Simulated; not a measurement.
## CdAg: convergence with ecutfock ratio

Input of the first run (ecutfock ratio 1); the others differ in this setting and in those tied to it:

input.yaml

```yaml
crystal:
  lattice:
    - [1.5107047226, 0.8722057783, 4.7833891744]
    - [-1.5107047226, 0.8722057783, 4.7833891744]
    - [0.0, -1.7444115565, 4.7833891744]
  atoms:
    - { symbol: Cd, position: [0.5, 0.5, 0.5] }
    - { symbol: Ag, position: [0.0, 0.0, 0.0] }
hamiltonian:
  xc: hse06
  pseudopotentials: { kind: paw }
kpoints:
  mp_grid: { grid: [5, 5, 5] }
scf:
  occupations: { method: gaussian, width: 0.1 }
  exx: { ecutfock_ratio: 1 }
output:
  forces: true
  stress: true
  eigenvalues: true
```

Potentials or basis: built-in PAW.

The run is started by

```sh
$ dft run input.yaml --threads 2 --pin off --max-ram 5632MiB --backend cpu --events-out ev --progress --plain --runs-dir out
```

The cell comes from a database or a generator and needn't be the stable form of this composition.

Hardware: 2 threads of Arm Neoverse V1, on a shared host.

```tsv
ecutfock ratio	energy less the tightest run, at zero smearing (meV/atom)	SCF cycles	CPU time (s)	peak memory (GiB)
1	105.68	20	27	0.79
2	0.14	20	31	0.88
3	0.00	20	34	0.96
4	0.00	20	35	1.1
```

Against the tightest run, the energy stays within 1 meV/atom from 2 on. The tightest run that finished is the yardstick and may itself not be fully converged.

Caveat, for the tightest run too: the k mesh is coarse (spacing up to 0.49 Å⁻¹), so the values aren't converged, least of all with exact exchange.
